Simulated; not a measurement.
**³⁹K NMR of the central transition in KSb₄F₁₃**

Cell: a Materials Project structure (computed, not necessarily an observed phase).

Space group I4/m (No. 87); a = 10.2377, c = 5.9540 Å.

```csv
site,Wyckoff,site symmetry,x,y,z
K,2b,4/m..,0.0000,0.0000,0.5000
Sb,8h,m..,0.4976,0.2310,0.5000
F6,16i,1,0.2015,0.1101,0.2403
F10,8h,m..,0.1135,0.5756,0.0000
F17,2a,4/m..,0.0000,0.0000,0.0000
```

One atom of each set is listed; the run and its k-mesh use a cell of 18 atoms with edges of 7.83, 7.83, 7.83 Å.

The numbers come from a DFT calculation (PBE, plane waves and PAW, scalar-relativistic, 420 eV cutoff, Γ-centred 5×5×5 k-points, Fermi–Dirac smearing 0.02 eV).

³⁹K has I = 3/2 and Q = 60.30 mb (Pyykkö 2018); at 14.1 T its Larmor frequency is ν₀ = 28.0 MHz. Only the quadrupole interaction is simulated: positions count from each site's isotropic chemical shift, and J coupling is left out, as are shift anisotropy and dipolar coupling, which fast spinning averages.

Q: Give C_Q, η, the quadrupolar product P_Q = |C_Q|(1 + η²/3)^½, the second-order isotropic shift and the breadth of the pattern (fast magic-angle spinning) for each K site.

A: 

| site | first shell | C_Q (MHz) | η | P_Q (MHz) | δ_QIS (ppm) | breadth (kHz) |
| --- | --- | --- | --- | --- | --- | --- |
| K | 10 F at 2.81–2.98 Å | -1.24 | 0.00 | 1.24 | -49.2 | 2.96 |

δ_QIS = −(ν_Q²/30ν₀²)[I(I+1) − 3/4](1 + η²/3) × 10⁶ ppm with ν_Q = 3|C_Q|/[2I(2I−1)]; it falls as 1/B₀² in ppm, and the breadth as 1/B₀ in kHz.

An axis of threefold or higher order runs through K, so V_zz lies along it and η is zero.

The run took 29 s of wall time (29 s of CPU time) and 0.91 GiB at its peak, on 1 thread of Intel Xeon Platinum 8488C (Sapphire Rapids) (x86_64; 4 cores open to the job, memory cap 2.5 GiB, no GPU), a shared host with a load of 0.3 a core.
